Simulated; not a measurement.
# VO2: magnetic states

Aim: for VO2, compare magnetic states.

The COD entry's cell or inner coordinates are ideal or old and differ from later refinements, so a difference from it is no clean test against experiment.

Computed with an electronic-structure code (DFT PBE, scalar-relativistic, plane waves, PAW, unless a step's input says otherwise).

1 further run of the same task is left out (it didn't finish).

## Step 1: The structure to begin with

Symmetry: P2_1/c, No. 14, monoclinic system. Conventional cell: a = 5.356 Å, b = 4.525 Å, c = 5.382 Å, α = 90.00°, β = 115.22°, γ = 90.00°. V (site symmetry 1) is surrounded by 6 O at 1.76 to 2.09 Å. O (site symmetry 1) has 3 V at 1.85 to 2.02 Å as nearest neighbours. Around O (site symmetry 1) lie 3 V at 1.76 to 2.09 Å.

As a file:

```cif
data_structure
_symmetry_space_group_name_H-M 'P2_1/c'
_symmetry_Int_Tables_number 14
_cell_length_a 5.3560
_cell_length_b 4.5254
_cell_length_c 5.3824
_cell_angle_alpha 90.000
_cell_angle_beta 115.221
_cell_angle_gamma 90.000
_cell_volume 118.02
loop_
_atom_site_label
_atom_site_type_symbol
_atom_site_symmetry_multiplicity
_atom_site_Wyckoff_symbol
_atom_site_fract_x
_atom_site_fract_y
_atom_site_fract_z
_atom_site_occupancy
V1 V 4 e 0.23890 0.02019 0.21244 1
O1 O 4 e 0.10430 0.78780 0.89880 1
O2 O 4 e 0.40580 0.29300 0.10400 1
```

The structure rests on an entry of the Crystallography Open Database; cell or positions may have been set otherwise for this series.

## Step 2: Single point: VO2, no spin

File input.yaml:

```yaml
crystal:
  lattice:
    - [5.3560223591, 0.0, 0.0]
    - [0.0, 4.525392, 0.0]
    - [-2.2934670346, 0.0, 4.8692806705]
  atoms:
    - { symbol: V, position: [0.2389, 0.02019, 0.21244] }
    - { symbol: V, position: [0.7611, 0.52019, 0.28756] }
    - { symbol: V, position: [0.7611, 0.97981, 0.78756] }
    - { symbol: V, position: [0.2389, 0.47981, 0.71244] }
    - { symbol: O, position: [0.1043, 0.7878, 0.8988] }
    - { symbol: O, position: [0.8957, 0.2878, 0.6012] }
    - { symbol: O, position: [0.8957, 0.2122, 0.1012] }
    - { symbol: O, position: [0.1043, 0.7122, 0.3988] }
    - { symbol: O, position: [0.4058, 0.293, 0.104] }
    - { symbol: O, position: [0.5942, 0.793, 0.396] }
    - { symbol: O, position: [0.5942, 0.707, 0.896] }
    - { symbol: O, position: [0.4058, 0.207, 0.604] }
scf:
  occupations: { method: gaussian, width: 0.02 }
output:
  write_density: true
  write_potential: true
  elf: true
  volumetric_format: npy
hamiltonian:
  xc: pbe
kpoints:
  mp_grid: { grid: [6, 6, 6] }
```

The run is started by

```sh
$ dft run input.yaml --threads 2 --pin off --max-ram 6144MiB --backend cpu --events-out ev --progress --plain --runs-dir out
```

The log of the run:

```text
Warning: RAYON_NUM_THREADS=2 ignored (pool sized by the plan → 2); use --threads N
Engine: dft, x86_64-unknown-linux-gnu
Pseudopotentials: kind: paw
Pseudopotential: V, paw, valence charge 13, recommended cutoff 420 eV (normal), V.paw
Pseudopotential: O, paw, valence charge 6, recommended cutoff 420 eV (normal), O.paw
Functional definition: PBE
  parameter kappa = 0.804
  parameter beta = 0.06672455060314922
  exchange = pbe_x(kappa = kappa, mu = beta*pi^2/3)
  correlation = pbe_c(beta = beta)
Crystal: 12 atoms, lattice volume = 118.022 Å³
Basis set: ecut = 420 eV, 2313 PW (Γ)
Bands: 62, of which v1, the nominal top of the filled ones, is band 50 counted from 1 (49 counted from 0)
Symmetry: 4 space group operations
Space group: P21/c (ITA 14), of the structure as read, at distance tolerance 4.9e-5 Å
k-points: 80 of 216
Non-local potential: V, projectors of the file, l = 0: 3, l = 1: 2, l = 2: 3, l = 3: 1
Non-local potential: O, projectors of the file, l = 0: 2, l = 1: 2, l = 2: 1
PAW form: soft (Blöchl's): semilocal exchange-correlation on the pseudo side does not see the compensation charge
PAW one-centre angular grid: V, 590 points (default); XC on 64 Gauss nodes
PAW one-centre angular grid: O, 110 points (default); XC on 64 Gauss nodes
Initial density: superposition of atomic densities (neutral atoms: chi_scale 0, normalization atom), corrected by the library's trained network
Initial wavefunctions: pseudopotential atomic-orbital guess
Functional: x = pbe(κ = 0.804, μ = 0.2195149727645171), c = pbe(β = 0.06672455060314922)
SCF iter   1: F=—  HF=-16197.037474 eV  |F-HF|=—  |Δ(HF+E_count)|=         —  Δρ=1.44e-2  dr2=7.00e-2  ethr=1.77e-3  ⟨swp⟩=5.6  Hψ=16565  notcnv=0  defer=1
preconditioner: auto → LDOS  [metal: Δε(μ)=0.008 eV  Ē_g=9.200 eV  σ=0.020 eV  W_gap=0.22  n_scr=34 (ndim 8)  ℏωp=28.2 eV  f_vac=0.021  D(μ)=5.90/eV (n_scr^D=54)  β→1.0]
SCF iter   2: F=—  HF=-16197.040939 eV  |F-HF|=—  |Δ(HF+E_count)|=   3.47e-3  Δρ=1.02e-2  dr2=5.52e-2  ethr=7.00e-5  ⟨swp⟩=2.0  Hψ=9903  notcnv=0  defer=497
SCF iter   3: F=—  HF=-16197.023519 eV  |F-HF|=—  |Δ(HF+E_count)|=   1.74e-2  Δρ=2.13e-3  dr2=2.40e-3  ethr=5.52e-5  ⟨swp⟩=2.0  Hψ=8929  notcnv=0  defer=497
SCF iter   4: F=—  HF=-16197.023131 eV  |F-HF|=—  |Δ(HF+E_count)|=   3.88e-4  Δρ=4.29e-4  dr2=8.32e-5  ethr=2.40e-6  ⟨swp⟩=2.0  Hψ=6540  notcnv=0  defer=497
SCF iter   5: F=—  HF=-16197.023123 eV  |F-HF|=—  |Δ(HF+E_count)|=   8.66e-6  Δρ=7.54e-5  dr2=2.47e-6  ethr=8.32e-8  ⟨swp⟩=2.0  Hψ=7771  notcnv=0  defer=497
SCF iter   6: F=—  HF=-16197.023125 eV  |F-HF|=—  |Δ(HF+E_count)|=   2.67e-6  Δρ=2.91e-5  dr2=4.77e-7  ethr=2.47e-9  ⟨swp⟩=2.0  Hψ=7706  notcnv=0  defer=497
SCF iter   7: F=-16197.023126 eV  HF=-16197.023126 eV  |F-HF|=5.98e-9  |Δ(HF+E_count)|=   3.90e-7  Δρ=7.34e-6  dr2=2.89e-8  ethr=1.00e-10  ⟨swp⟩=7.0  Hψ=12748  notcnv=0
SCF 1 converged in 7 iterations: F = -16197.023126 eV  dr2 = 2.89e-8
SCF converged after 7 iterations
Free energy (F): -16197.023126 eV
Harris-Foulkes:  -16197.023126 eV  (|F-HF|=5.98e-9)
Internal energy: -16197.021148 eV  (E = F + TS)
E sigma→0 (E₀):  -16197.022137 eV
Entropy (-TS):   -0.001978 eV (-0.165 meV/atom)
Fermi energy:    11.188816 eV
--- Per-component energies (eV) ---
  E_band       = -886.135888
  E_kinetic    = 2743.510515
  E_local      = -7139.355477  (includes V_loc(G=0)·N_el)
  E_nonlocal   = 184.304244
  E_hartree    = 2897.814554
  E_xc         = -1111.126603
  E_vxc        = -1413.561707  (∫ρ·V_xc dr)
  E_paw        = -5703.604440  (= ΣΔE_a)
  E_vpaw       = -1056.683091  (= ΣTr[D̂ρ^β])
  E_aug_tail   = 0.020624  (compensation charges beyond the density's cutoff)
  E_ewald      = -8068.584564
  E_smearing   = -0.001978  (= −TS)
  E_closure    = -0.000000  (closes the sum)
  Σ components = -16197.023126   (vs F -16197.023126, Δ=0.00e0)
--- Band table (eV; the first three rows and the last of 80) ---
  k-point 0: bands = ["-54.4137", "-54.4036", "-54.3609", "-54.3605", "-28.5470", "-28.5440", "-28.5425", "-28.5119", "-28.4282", "-28.3943", "-28.0551", "-28.0524", "-28.0155", "-27.9976", "-27.9552", "-27.9544", "-9.0224", "-7.7790", "-7.7575", "-7.5282", "-7.1974", "-7.1844", "-7.1326", "-7.1156", "3.4794", "4.0734", "4.1201", "4.1601", "4.1750", "4.8767", "4.9284", "5.7552", "5.7706", "5.9473", "6.1156", "6.6906", "6.7279", "6.8031", "6.9206", "7.2136", "7.3568", "7.3724", "7.9750", "8.2772", "8.4215", "8.5257", "8.7828", "9.5983", "10.6977", "10.7109", "11.1767", "11.2342", "11.4923", "11.5142", "11.8237", "12.4497", "12.6371", "12.7384", "12.8879", "13.2716", "13.5564", "13.8430"]
  k-point 1: bands = ["-54.4121", "-54.4033", "-54.3617", "-54.3615", "-28.5460", "-28.5416", "-28.5399", "-28.5126", "-28.4150", "-28.3869", "-28.0600", "-28.0549", "-28.0210", "-28.0080", "-27.9575", "-27.9567", "-8.9329", "-7.8213", "-7.7248", "-7.5051", "-7.2776", "-7.2073", "-7.1489", "-7.1350", "3.6075", "4.1426", "4.2965", "4.2976", "4.3607", "4.7981", "4.8704", "5.6703", "5.6747", "5.8533", "6.1758", "6.4274", "6.7274", "6.9441", "6.9556", "7.0505", "7.2972", "7.5199", "7.7960", "8.1972", "8.3055", "8.4590", "8.6354", "9.4938", "10.7913", "10.8607", "11.1671", "11.2231", "11.6192", "11.6360", "11.8691", "12.4693", "12.5775", "12.7508", "12.8721", "13.3292", "13.5589", "13.8888"]
  k-point 2: bands = ["-54.4084", "-54.4031", "-54.3637", "-54.3636", "-28.5430", "-28.5394", "-28.5319", "-28.5163", "-28.3841", "-28.3694", "-28.0776", "-28.0704", "-28.0256", "-28.0220", "-27.9623", "-27.9619", "-8.6842", "-8.0054", "-7.6357", "-7.4460", "-7.4018", "-7.2697", "-7.1926", "-7.1877", "3.9514", "4.3093", "4.5768", "4.6026", "4.7183", "4.8284", "4.9633", "5.3886", "5.3915", "5.8386", "5.9464", "6.3076", "6.4186", "6.8945", "6.9567", "7.0841", "7.1462", "7.2096", "7.7489", "8.0370", "8.1091", "8.3449", "8.6467", "9.2314", "10.9928", "11.1103", "11.1786", "11.2228", "11.8204", "11.8332", "12.0257", "12.3983", "12.5138", "12.7242", "12.8824", "13.2338", "13.7618", "14.0198"]
  k-point 79: bands = ["-54.4086", "-54.4086", "-54.3607", "-54.3607", "-28.5475", "-28.5475", "-28.5299", "-28.5299", "-28.4092", "-28.4092", "-28.0531", "-28.0531", "-28.0073", "-28.0073", "-27.9546", "-27.9546", "-8.1946", "-8.1946", "-7.7901", "-7.7901", "-7.2736", "-7.2736", "-7.1710", "-7.1710", "3.7684", "3.7684", "4.1741", "4.1741", "4.7991", "4.7991", "5.7584", "5.7584", "5.8565", "5.8565", "6.6420", "6.6420", "6.8228", "6.8228", "7.0909", "7.0909", "7.2128", "7.2128", "7.9371", "7.9371", "8.0755", "8.0755", "8.3457", "8.3457", "10.6687", "10.6687", "11.0627", "11.0627", "11.6373", "11.6373", "12.5513", "12.5513", "12.7247", "12.7247", "12.9538", "12.9538", "13.8280", "13.8280"]
```

Run time: 20 s. Hardware: 2 threads of AMD EPYC 7R43 (Zen 3), shared host; peak memory 0.72 GiB.

Density in a lattice plane of the grid's cell (edges 5.36 and 5.38 Å, at 0.207 of the third edge), which holds O.

Values in e/Å³, 12 rows by 12 columns:
```
0.14 0.09 0.12 0.25 0.34 0.21 0.10 0.08 0.17 0.47 0.62 0.34
0.17 0.12 0.10 0.12 0.14 0.17 0.20 0.17 0.20 0.31 0.27 0.20
0.61 0.27 0.14 0.16 0.37 0.93 1.01 0.46 0.24 0.29 0.40 0.68
1.62 0.38 0.17 0.38 1.87 5.31 3.34 0.66 0.20 0.37 1.47 3.20
1.13 0.23 0.18 0.83 4.82 6.80 2.41 0.34 0.16 0.70 3.25 4.16
0.31 0.11 0.18 0.81 2.68 2.16 0.51 0.12 0.15 0.64 1.68 1.22
0.10 0.08 0.15 0.37 0.55 0.32 0.12 0.07 0.11 0.27 0.36 0.22
0.17 0.16 0.18 0.29 0.27 0.20 0.16 0.12 0.10 0.11 0.12 0.15
0.91 0.44 0.46 0.75 0.59 0.73 0.66 0.28 0.11 0.12 0.36 0.92
2.71 0.65 0.56 0.81 1.47 3.07 1.76 0.38 0.12 0.36 2.26 5.11
1.89 0.39 0.30 0.73 2.84 4.08 1.32 0.22 0.15 0.98 5.30 6.57
0.46 0.15 0.19 0.58 1.48 1.13 0.31 0.09 0.18 1.01 2.88 1.91
```
Columns run along the first of these edges and rows up along the second, over one cell in 12 and 12 even steps from the bottom left corner. Atoms in the plane (fractional): O at (0.90, 0.10), O at (0.41, 0.60).

ELF in the same plane.

Values, 12 rows by 12 columns:
```
0.11 0.05 0.11 0.38 0.51 0.29 0.06 0.03 0.16 0.46 0.53 0.36
0.16 0.10 0.06 0.07 0.08 0.17 0.28 0.16 0.09 0.12 0.08 0.09
0.67 0.39 0.09 0.10 0.47 0.74 0.76 0.50 0.09 0.08 0.25 0.63
0.81 0.51 0.09 0.42 0.83 0.66 0.79 0.64 0.07 0.28 0.80 0.81
0.80 0.31 0.16 0.73 0.71 0.42 0.80 0.41 0.09 0.67 0.79 0.75
0.52 0.08 0.25 0.74 0.81 0.81 0.59 0.09 0.14 0.68 0.80 0.79
0.07 0.04 0.14 0.41 0.53 0.35 0.09 0.03 0.09 0.42 0.54 0.30
0.23 0.15 0.09 0.08 0.06 0.09 0.17 0.10 0.05 0.08 0.07 0.11
0.75 0.42 0.18 0.22 0.18 0.56 0.68 0.44 0.08 0.09 0.47 0.75
0.81 0.44 0.14 0.20 0.61 0.78 0.80 0.56 0.06 0.48 0.81 0.65
0.81 0.28 0.09 0.44 0.79 0.75 0.80 0.30 0.11 0.76 0.64 0.46
0.59 0.11 0.15 0.63 0.81 0.80 0.51 0.05 0.25 0.76 0.81 0.81
```
Columns run along the first of these edges and rows up along the second, over one cell in 12 and 12 even steps from the bottom left corner. Atoms in the plane (fractional): O at (0.90, 0.10), O at (0.41, 0.60).

Both are smooth fields of the valence electrons: close to the nuclei they are not physical.

The highest ELF values outside the cores: 0.85 in the shell around O, 0.6 Å from O; 0.84 on the O–V line, 0.7 Å from O; 0.83 beside O, off the lines to its neighbours, 0.6 Å from O.

## Step 3: Single point: moments ++++

File input.yaml:

```yaml
crystal:
  lattice:
    - [5.3560223591, 0.0, 0.0]
    - [0.0, 4.525392, 0.0]
    - [-2.2934670346, 0.0, 4.8692806705]
  atoms:
    - { symbol: V, position: [0.2389, 0.02019, 0.21244], spin: 1.0 }
    - { symbol: V, position: [0.7611, 0.52019, 0.28756], spin: 1.0 }
    - { symbol: V, position: [0.7611, 0.97981, 0.78756], spin: 1.0 }
    - { symbol: V, position: [0.2389, 0.47981, 0.71244], spin: 1.0 }
    - { symbol: O, position: [0.1043, 0.7878, 0.8988] }
    - { symbol: O, position: [0.8957, 0.2878, 0.6012] }
    - { symbol: O, position: [0.8957, 0.2122, 0.1012] }
    - { symbol: O, position: [0.1043, 0.7122, 0.3988] }
    - { symbol: O, position: [0.4058, 0.293, 0.104] }
    - { symbol: O, position: [0.5942, 0.793, 0.396] }
    - { symbol: O, position: [0.5942, 0.707, 0.896] }
    - { symbol: O, position: [0.4058, 0.207, 0.604] }
magnetization:
  spin_polarized: true
scf:
  occupations: { method: gaussian, width: 0.02 }
output:
  populations: true
hamiltonian:
  xc: pbe
kpoints:
  mp_grid: { grid: [6, 6, 6] }
```

The run is started by

```sh
$ dft run input.yaml --threads 2 --pin off --max-ram 6144MiB --backend cpu --events-out ev --progress --plain --runs-dir out
```

The log of the run:

```text
[... 42 lines left out ...]
SCF 1 converged in 13 iterations: F = -16197.146159 eV  dr2 = 1.25e-9
SCF converged after 13 iterations
Magnetization: 3.9821 μB (51.9911 up, 48.0089 down)
Absolute magnetization: 4.6853 μB (∫|ρ↑−ρ↓|, with the PAW one-centre terms)
Spin contamination: 0.0629 ħ² per cell (⟨S²⟩ above its minimum at these occupations)
Per-site moments (μB) at R_I (Å): [(0.7427763368375851, 0.7272841292595846), (0.742776336837585, 0.7272841292595847), (0.7427763368375851, 0.7272841292595847), (0.7427763368375849, 0.7272841292595847), (-0.03261219463503759, 0.7648873552591616), (-0.03261219463503766, 0.7648873552591616), (-0.03261219463503765, 0.7648873552591616), (-0.03261219463503766, 0.7648873552591616), (-0.0381940378772839, 0.7272841292595846), (-0.038194037877283885, 0.7272841292595847), (-0.03819403787728385, 0.7272841292595847), (-0.038194037877283864, 0.7272841292595847)]
Free energy (F): -16197.146159 eV
Harris-Foulkes:  -16197.146159 eV  (|F-HF|=1.16e-10)
Internal energy: -16197.144973 eV  (E = F + TS)
E sigma→0 (E₀):  -16197.145566 eV
Entropy (-TS):   -0.001186 eV (-0.099 meV/atom)
Fermi energy:    11.273691 eV
--- Per-component energies (eV) ---
  E_band       = -884.557365
  E_kinetic    = 2744.313632
  E_local      = -7142.771553  (includes V_loc(G=0)·N_el)
  E_nonlocal   = 186.474085
  E_hartree    = 2900.083134
  E_xc         = -1111.336675
  E_vxc        = -1413.802023  (∫ρ·V_xc dr)
  E_paw        = -5705.343634  (= ΣΔE_a)
  E_vpaw       = -1058.959955  (= ΣTr[D̂ρ^β])
  E_aug_tail   = 0.020602  (compensation charges beyond the density's cutoff)
  E_ewald      = -8068.584564
  E_smearing   = -0.001186  (= −TS)
  E_closure    = 0.000000  (closes the sum)
  Σ components = -16197.146159   (vs F -16197.146159, Δ=0.00e0)
--- Band table (eV; the first three rows and the last of 160) ---
  k-point 0 ↑: bands = ["-54.8911", "-54.8813", "-54.8382", "-54.8378", "-29.0070", "-28.9867", "-28.7821", "-28.7796", "-28.7314", "-28.7091", "-28.6658", "-28.6606", "-28.5936", "-28.5928", "-28.5906", "-28.5690", "-9.0045", "-7.7697", "-7.7494", "-7.5121", "-7.1434", "-7.1382", "-7.0659", "-7.0499", "3.3592", "4.0026", "4.0326", "4.0715", "4.1379", "4.7817", "4.8470", "5.6850", "5.7368", "5.8621", "6.0655", "6.7067", "6.7303", "6.8434", "6.9105", "7.1526", "7.2786", "7.3538", "7.9713", "8.3331", "8.3698", "8.5041", "8.8213", "9.6921", "9.9886", "10.1055", "10.7994", "10.9154", "11.0349", "11.1060", "11.4335", "11.7912", "11.9680", "12.4172", "12.5557", "13.0120", "13.2628", "13.5400", "13.6334", "14.7330"]
  k-point 1 ↑: bands = ["-54.8896", "-54.8810", "-54.8390", "-54.8389", "-28.9946", "-28.9750", "-28.7781", "-28.7756", "-28.7333", "-28.7108", "-28.6678", "-28.6630", "-28.6006", "-28.5956", "-28.5937", "-28.5819", "-8.9150", "-7.8128", "-7.7185", "-7.4904", "-7.2289", "-7.1666", "-7.0793", "-7.0583", "3.4897", "4.0729", "4.2130", "4.2564", "4.2769", "4.7005", "4.7880", "5.5800", "5.6568", "5.7690", "6.1463", "6.4027", "6.7372", "6.9445", "6.9555", "7.0121", "7.2456", "7.4925", "7.7210", "8.2030", "8.2973", "8.4955", "8.6324", "9.5869", "10.1866", "10.1902", "10.7391", "10.8217", "11.2135", "11.2827", "11.4510", "11.8866", "11.9826", "12.3760", "12.5326", "13.0110", "13.2908", "13.6084", "13.6598", "14.5921"]
  k-point 2 ↑: bands = ["-54.8859", "-54.8807", "-54.8410", "-54.8409", "-28.9653", "-28.9507", "-28.7689", "-28.7664", "-28.7361", "-28.7169", "-28.6737", "-28.6705", "-28.6197", "-28.6126", "-28.5965", "-28.5962", "-8.6663", "-7.9932", "-7.6356", "-7.4550", "-7.3510", "-7.2293", "-7.1098", "-7.1022", "3.8419", "4.2496", "4.5197", "4.5240", "4.6148", "4.7608", "4.8630", "5.3070", "5.3677", "5.7686", "5.9180", "6.2594", "6.3647", "6.8477", "6.9531", "7.0178", "7.1440", "7.2113", "7.7120", "8.0239", "8.0682", "8.3153", "8.7168", "9.3209", "10.3902", "10.4712", "10.7191", "10.7519", "11.4514", "11.4624", "11.6280", "11.9024", "12.0308", "12.2994", "12.5285", "12.8817", "13.4591", "13.7200", "13.8430", "14.2821"]
  k-point 79 ↓: bands = ["-53.8224", "-53.8224", "-53.7734", "-53.7734", "-27.9524", "-27.9524", "-27.8662", "-27.8662", "-27.7484", "-27.7484", "-27.5911", "-27.5911", "-27.4896", "-27.4896", "-27.4425", "-27.4425", "-8.1896", "-8.1896", "-7.8183", "-7.8183", "-7.2356", "-7.2356", "-7.1534", "-7.1534", "3.9207", "3.9207", "4.2858", "4.2858", "4.8935", "4.8935", "5.7876", "5.7876", "5.9296", "5.9296", "6.7078", "6.7078", "6.8735", "6.8735", "7.1990", "7.1990", "7.2841", "7.2841", "7.9685", "7.9685", "8.1324", "8.1324", "8.3529", "8.3529", "11.2745", "11.2745", "11.6372", "11.6372", "12.2705", "12.2705", "13.1500", "13.1500", "13.2436", "13.2436", "13.3998", "13.3998", "14.1499", "14.1499", "15.0298", "15.0298"]
--- Löwdin populations: 12 sites ---
  site symbol       q [e]    m [muB]
     0      V     11.6721     1.0769
     1      V     11.6721     1.0769
     2      V     11.6721     1.0769
     3      V     11.6721     1.0769
     4      O      6.6211    -0.0422
     5      O      6.6211    -0.0422
     6      O      6.6211    -0.0422
     7      O      6.6211    -0.0422
     8      O      6.6255    -0.0485
     9      O      6.6255    -0.0485
    10      O      6.6255    -0.0485
    11      O      6.6255    -0.0485
  spilling = 0.003256 (of n_electrons = 100.000000)
```

It took 83 s on 2 threads of AMD EPYC 7R43 (Zen 3), shared host; peak memory 1 GiB.

Per atom:

```tsv
atom	moment in the atom's sphere (μB)	Löwdin electrons
V1	0.74	11.67
V2	0.74	11.67
V3	0.74	11.67
V4	0.74	11.67
O5	-0.03	6.62
O6	-0.03	6.62
O7	-0.03	6.62
O8	-0.03	6.62
O9	-0.04	6.63
O10	-0.04	6.63
O11	-0.04	6.63
O12	-0.04	6.63
```

The Löwdin counts miss 0.32 of the 100 electrons, which the atomic orbitals do not span, so they are no charges.

(Continued in part 2 of 2.)
